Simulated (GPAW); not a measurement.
# CdO (Monteponite) (Fm-3m) in GPAW: further runs, part 2 of 2

GPAW 26.7.0.

## 3. Equation of state, PBE

The input, run.py:

```python
from ase.eos import EquationOfState
from ase.io import Trajectory, read
from ase.units import GPa
from gpaw import GPAW

atoms = read('CdO.cif')

traj = Trajectory('eos.traj', 'w')
volumes, energies = [], []
for x in [0.94, 0.96, 0.98, 1.0, 1.02, 1.04, 1.06]:
    a = atoms.copy()
    a.set_cell(atoms.cell * x**(1 / 3), scale_atoms=True)
    calc = GPAW(mode='lcao',
                h=0.18,
                basis='szp(dzp)',
                xc='PBE',
                kpts={'size': (8, 8, 8), 'gamma': True},
                occupations={'name': 'fermi-dirac', 'width': 0.05},
                convergence={'density': 1e-05, 'energy': 1e-05},
                maxiter=150,
                txt=f'eos-{x:.2f}.txt')
    a.calc = calc
    energies.append(a.get_potential_energy(force_consistent=True))
    volumes.append(a.get_volume())
    calc.write(f'eos-{x:.2f}.gpw')
    traj.write(a)
    print(f'{x:.2f} {volumes[-1]:10.4f} A^3 {energies[-1]:14.6f} eV', flush=True)

v0, e0, B = EquationOfState(volumes, energies, eos='birchmurnaghan').fit()
print(f'V0 = {v0:.4f} A^3, E0 = {e0:.6f} eV, B0 = {B / GPa:.2f} GPa')
```

The input, CdO.cif:

```cif
data_CdO
_cell_length_a 3.32269476
_cell_length_b 3.32269476
_cell_length_c 3.32269476
_cell_angle_alpha 60.00000000
_cell_angle_beta 60.00000000
_cell_angle_gamma 60.00000000
_space_group_name_H-M_alt 'P1'
_space_group_name_Hall 'P 1'
_space_group_IT_number 1
loop_
_space_group_symop_operation_xyz
'x,y,z'
loop_
_atom_site_label
_atom_site_type_symbol
_atom_site_symmetry_multiplicity
_atom_site_Wyckoff_symbol
_atom_site_fract_x
_atom_site_fract_y
_atom_site_fract_z
_atom_site_occupancy
Cd1 Cd 1 a 0.0000000000 0.0000000000 0.0000000000 1
O1 O 1 a 0.5000000000 0.5000000000 0.5000000000 1
```

Potentials or basis: GPAW PAW data sets (gpaw-data 1.2.1), lcao:szp(dzp).

Run with:

```
OMP_NUM_THREADS=1 python run.py
```

The log of the run:

```text
__  _  _
 | _ |_)|_||  |
 |__||  | ||/\| - 26.7.0

Input parameters:
  mode=LCAO(),
  basis={'default': 'szp(dzp)'},
  convergence={'density': 1e-05, 'energy': 1e-05},
  h=0.18,
  kpts=MonkhorstPack(size=(8, 8, 8), gamma=True),
  maxiter=150,
  occupations=Occupations(name='fermi-dirac', width=0.05),
  xc=XC(name='PBE')

                 O

       Cd

Atoms  # Å, Bohr magnetons
|   | symbol |        x |        y |        z |    initial magnetic moments |
|---|--------|----------|----------|----------|-----------------------------|
| 0 |     Cd | 0.000000 | 0.000000 | 0.000000 | ( 0.0000,  0.0000,  0.0000) |
| 1 |      O | 3.254866 | 1.879198 | 1.328793 | ( 0.0000,  0.0000,  0.0000) |

Unit cell  # Å
| periodic |        x |        y |        z |  lengths |    angles |
|----------|----------|----------|----------|----------|-----------|
|      yes | 3.254866 | 0.000000 | 0.000000 | 3.254866 | 60.000000 |
|      yes | 1.627433 | 2.818796 | 0.000000 | 3.254866 | 60.000000 |
|      yes | 1.627433 | 0.939599 | 2.657587 | 3.254866 | 60.000000 |

Number of symmetries: 48
Symmetry operations  # r_c * U_cc + t_c -> r_c
|    | kind |            matrix            |
|----|------|------------------------------|
|  0 |  σ   |  1, 0, 0,  1, 0,-1,  1,-1, 0 |
|  1 |  C2  |  1, 0, 0,  1,-1, 0,  1, 0,-1 |
|  2 |  E   |  1, 0, 0,  0, 1, 0,  0, 0, 1 |
|  3 |  σ   |  1, 0, 0,  0, 0, 1,  0, 1, 0 |
|  4 |  C4  |  1, 0,-1,  1, 0, 0,  1,-1, 0 |
|  5 |  S6  |  1, 0,-1,  1,-1, 0,  1, 0, 0 |
|  6 |  σ   |  1, 0,-1,  0, 1,-1,  0, 0,-1 |
|  7 |  C3  |  1, 0,-1,  0, 0,-1,  0, 1,-1 |
|  8 |  S6  |  1,-1, 0,  1, 0, 0,  1, 0,-1 |
|  9 |  C4  |  1,-1, 0,  1, 0,-1,  1, 0, 0 |
| 10 |  C3  |  1,-1, 0,  0,-1, 1,  0,-1, 0 |
| 11 |  σ   |  1,-1, 0,  0,-1, 0,  0,-1, 1 |
| 12 |  σ   |  0, 1, 0,  1, 0, 0,  0, 0, 1 |
| 13 |  C4  |  0, 1, 0,  0, 1,-1, -1, 1, 0 |
| 14 |  C3  |  0, 1, 0,  0, 0, 1,  1, 0, 0 |
| 15 |  S6  |  0, 1, 0, -1, 1, 0,  0, 1,-1 |
| 16 |  C2  |  0, 1,-1,  1, 0,-1,  0, 0,-1 |
[... 17 lines left out ...]
| 34 |  S4  |  0,-1, 0,  0,-1, 1,  1,-1, 0 |
| 35 |  C2  |  0,-1, 0, -1, 0, 0,  0, 0,-1 |
| 36 |  C2  | -1, 1, 0,  0, 1, 0,  0, 1,-1 |
| 37 |  S6  | -1, 1, 0,  0, 1,-1,  0, 1, 0 |
| 38 |  S4  | -1, 1, 0, -1, 0, 1, -1, 0, 0 |
| 39 |  C3  | -1, 1, 0, -1, 0, 0, -1, 0, 1 |
| 40 |  S6  | -1, 0, 1,  0, 0, 1,  0,-1, 1 |
| 41 |  C2  | -1, 0, 1,  0,-1, 1,  0, 0, 1 |
| 42 |  C3  | -1, 0, 1, -1, 1, 0, -1, 0, 0 |
| 43 |  S4  | -1, 0, 1, -1, 0, 0, -1, 1, 0 |
| 44 |  C2  | -1, 0, 0,  0, 0,-1,  0,-1, 0 |
| 45 |  i   | -1, 0, 0,  0,-1, 0,  0, 0,-1 |
| 46 |  σ   | -1, 0, 0, -1, 1, 0, -1, 0, 1 |
| 47 |  C2  | -1, 0, 0, -1, 0, 1, -1, 1, 0 |

BZ-sampling:
  Number of BZ points: 512
  Number of IBZ points: 29

  Monkhorst-Pack size: [8, 8, 8]
  Monkhorst-Pack shift: [0.0625, 0.0625, 0.0625]

K-points  # in reciprocal-cell coordinates
|     |                                coordinates |     weight |
|-----|--------------------------------------------|------------|
|   0 | (  0.00000000,   0.00000000,   0.00000000) | 0.00195312 |
|   1 | (  0.12500000,   0.12500000,   0.00000000) | 0.01171875 |
|   2 | (  0.12500000,   0.12500000,   0.12500000) | 0.01562500 |
|   3 | (  0.25000000,   0.12500000,   0.12500000) | 0.02343750 |
|   4 | (  0.25000000,   0.25000000,   0.00000000) | 0.01171875 |
|   5 | (  0.25000000,   0.25000000,   0.12500000) | 0.04687500 |
|   6 | (  0.25000000,   0.25000000,   0.25000000) | 0.01562500 |
|   7 | (  0.37500000,   0.25000000,  -0.37500000) | 0.04687500 |
|   8 | (  0.37500000,   0.25000000,   0.12500000) | 0.04687500 |
|   9 | (  0.37500000,   0.25000000,   0.25000000) | 0.04687500 |
| ... |                                            |            |
|  28 | (  0.50000000,   0.50000000,   0.50000000) | 0.00781250 |

basis functions: 21
Spin-components: 1 (collinear spins)
Bands:           13
Projectors:      11
Spin-degeneracy: 2
Datatype:        <class 'complex'>

Parallelization:
  kpt:    1
  domain: 1
  band:   1

Density:
  Valence electrons: 18.0
  Components: 1
  Grid points: [16 16 16]
  Charge: 0.0  # |e|

Potential:
  Grid points: [16 16 16]

species:
  Cd:
    name:    Cadmium
    Z:       48.0
    valence: 12
    core:    36
    charge:  0.0  # [|e|]
    compensation charges:
[... 170 lines left out ...]
|   2 | (  0.12500000,   0.12500000,   0.12500000) | 0.01562500 |
|   3 | (  0.25000000,   0.12500000,   0.12500000) | 0.02343750 |
|   4 | (  0.25000000,   0.25000000,   0.00000000) | 0.01171875 |
|   5 | (  0.25000000,   0.25000000,   0.12500000) | 0.04687500 |
|   6 | (  0.25000000,   0.25000000,   0.25000000) | 0.01562500 |
|   7 | (  0.37500000,   0.25000000,  -0.37500000) | 0.04687500 |
|   8 | (  0.37500000,   0.25000000,   0.12500000) | 0.04687500 |
|   9 | (  0.37500000,   0.25000000,   0.25000000) | 0.04687500 |
| ... |                                            |            |
|  28 | (  0.50000000,   0.50000000,   0.50000000) | 0.00781250 |

basis functions: 21
Spin-components: 1 (collinear spins)
Bands:           13
Projectors:      11
Spin-degeneracy: 2
Datatype:        <class 'complex'>

Parallelization:
  kpt:    1
  domain: 1
  band:   1

Density:
  Valence electrons: 18.0
  Components: 1
  Grid points: [16 16 16]
  Charge: 0.0  # |e|

Potential:
  Grid points: [16 16 16]

species:
  Cd:
    name:    Cadmium
    Z:       48.0
    valence: 12
    core:    36
    charge:  0.0  # [|e|]
    compensation charges:
      type: gauss
      rc: 0.38  # [Å]
      lmax: 2
    cutoffs:
      filter: 2.12  # [Å]
      core: 2.62  # [Å]
    projectors
    | kind |    occ | energy [eV] | rcut [Å] |
    |------|--------|-------------|----------|
    |   5s |  2.000 |      -5.655 |    1.191 |
    |   5p |  0.000 |      -1.186 |    1.228 |
    |   4d | 10.000 |     -11.739 |    1.164 |
    |    s |        |      21.556 |    1.191 |
    |    p |        |      26.026 |    1.228 |
    |    d |        |      15.473 |    1.164 |

    LCAO basis set for Cd:
      Name: szp(dzp)
      File: <dir>
      Number of radial functions: 4
      Number of spherical harmonics: 12
        l=0, rc=8.5781 Bohr: 5s-sz confined orbital
        l=1, rc=12.6406 Bohr: 5p-sz confined orbital
        l=2, rc=4.9062 Bohr: 4d-sz confined orbital
        l=1, rc=8.5781 Bohr: p-type Gaussian polarization
      Number of RI-basis functions 0

  O:
    name:    Oxygen
    Z:       8.0
    valence: 6
    core:    2
    charge:  0.0  # [|e|]
    compensation charges:
      type: gauss
      rc: 0.21  # [Å]
      lmax: 2
    cutoffs:
      filter: 1.17  # [Å]
      core: 0.83  # [Å]
    projectors
    | kind |    occ | energy [eV] | rcut [Å] |
    |------|--------|-------------|----------|
    |   2s |  2.000 |     -23.961 |    0.688 |
    |   2p |  4.000 |      -9.029 |    0.598 |
    |    s |        |       3.251 |    0.688 |
    |    p |        |      18.182 |    0.598 |
    |    d |        |       0.000 |    0.619 |

    LCAO basis set for O:
      Name: szp(dzp)
      File: <dir>
      Number of radial functions: 3
      Number of spherical harmonics: 9
        l=0, rc=4.3438 Bohr: 2s-sz confined orbital
        l=1, rc=5.3906 Bohr: 2p-sz confined orbital
        l=2, rc=5.3906 Bohr: d-type Gaussian polarization
      Number of RI-basis functions 0

Reference energy: -154213.970638  # eV

eigensolver:
  <gpaw.new.lcao.eigensolver.LCAOEigensolver object>
density mixing:
  MSR1-Mixer
  Pratt-step length: 0.05
  Maximum mixing coefficient: 0.75
  Old densities: 10
  SVD Regularization: 0.005
  Good broyden scale: 1.0
  Trust region scale: 1.0
  Backstep threshold: 4.0
  History deletion threshold: 6.0
  Fourier metric: weight=20.0, sigma=0.015

occupation numbers:
  Fermi-Dirac:
    width: 0.0500  # eV

FastPoissonSolver using
    Stencil: 12*3+1=37 point O(h^6) finite-difference Laplacian
    FFT axes: [np.int64(0), np.int64(1), np.int64(2)]
    FST axes: []

xc functional:
  name: PBE with 2 nearest neighbor stencil
interpolation: tri-quintic # 5. degree polynomial

convergence criteria:
- Maximum integral of absolute [dens]ity change: 1e-05 electrons / valence electron
- Maximum [total energy] change in last 3 cyles: 1e-05 eV / valence electron
- Maximum integral of absolute [eigenst]ate change: 4e-08 eV^2 / valence electron
maximum number of iterations: 150

SCF iterations
|iter     | |      energy | eigst |  dens |
|---------|-|-------------|-------|-------|
|iter:   1| |   -7.662385 |      c|       |
|iter:   2| |   -7.384305 |      c| -1.05 |
|iter:   3| |   -6.628792 |      c| -1.10 |
|iter:   4| |   -6.624658 |      c| -1.77 |
|iter:   5| |   -6.623658 |      c| -2.03 |
|iter:   6| |   -6.623652 |      c| -3.66 |
|iter:   7| |   -6.623653c|      c| -4.70 |
|iter:   8| |   -6.623653c|      c| -5.45c|

Converged in 8 steps
Energy contributions relative to reference atoms: (reference = -154213.970638)

Energy contributions:
  Kinetic:          49.975093
  Coulomb:         -42.723780
  Zero:              0.413006
  External:          0.000000
  Xc:              -14.287529
  Entropy:          -0.000884
  Spinorbit:         0.000000
  ----------------------------
  Free energy:      -6.624095
  Extrapolated:     -6.623653

dipole moment: (-21.135872, -12.202802, -8.628684)  # |e|*Ang

Fermi level: 7.981
Eigenvalues  # (at kpt = [0.000, 0.000, 0.000])
| band index |      eig [eV] | occ [0-2] |
|------------|---------------|-----------|
|          0 |       -10.254 |     2.000 |
|        ... |               |           |
|          2 |         0.795 |     2.000 |
|          3 |         0.796 |     2.000 |
|          4 |         1.089 |     2.000 |
|          5 |         1.089 |     2.000 |
|          6 |         6.181 |     2.000 |
|          7 |         6.181 |     2.000 |
|          8 |         6.206 |     2.000 |
|          9 |         7.356 |     2.000 |
|         10 |        26.745 |     0.000 |
|         11 |        26.745 |     0.000 |
|         12 |        26.748 |     0.000 |

No gap
No difference between direct/indirect transitions
# Writing to eos-0.94.gpw (mode='')
```

These settings aren't checked as converged: the numbers below hold their error.

Results:

- Equilibrium volume: 13.33 Å³/atom
- Bulk modulus: 154 GPa
- Pressure derivative of the bulk modulus: 4.3

Caveat: the basis of atomic orbitals isn't converged, which shifts pressures, moduli and gaps.

## 4. For comparison

An earlier run on the cell as given: functional PBEsol; potentials or basis PAW data sets generated in the run's folder for this functional; cutoff 800 eV; basis pw; k mesh 10 × 10 × 10; occupations fermi-dirac, width 0.05 eV; no spin polarisation.

* Pressure: -1.3 GPa
* Band gap on the k mesh: none (metal or under the smearing width)
